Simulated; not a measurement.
MnSe, 2 atoms in the cell. The structure is cubic, space group Fm-3m (No. 225). Conventional cell: a = 5.469 Å, b = 5.469 Å, c = 5.469 Å, α = 90.00°, β = 90.00°, γ = 90.00°. Around Se (site symmetry m-3m) lie 6 Mn at 2.73 Å. Mn (site symmetry m-3m) has 6 Se at 2.73 Å as nearest neighbours. The cell is a database's computed one.

```yaml
Program: an electronic-structure code
Task: single point
Functional: PBE
Potentials_or_basis: all-electron LAPW, scalar-relativistic
Cutoff: 232 eV (chosen from the basis error)
Basis_error_allowed: 0.001 eV/atom
k_mesh: 8 × 8 × 8
Occupations: gaussian, width 0.023 eV
Spin: collinear spin, ferromagnetic start
Starting_moments: "[0.0, 4.0] μB"
```

Potentials or basis: all-electron LAPW, scalar-relativistic.

Run with:

```console
$ dft run input.yaml --threads 2 --pin off --max-ram 6144MiB --backend cpu --events-out ev --progress --plain --runs-dir out
```

Hardware: 2 threads of Arm Neoverse V2, with other jobs on the host.

Problem. How long does it take, and how much memory?

Solution. It took 8.5 s on 2 threads of Arm Neoverse V2, on a shared host, peak memory 0.39 GiB. Counts: scf iterations 8, plane waves 331, k points 29, bands 26.
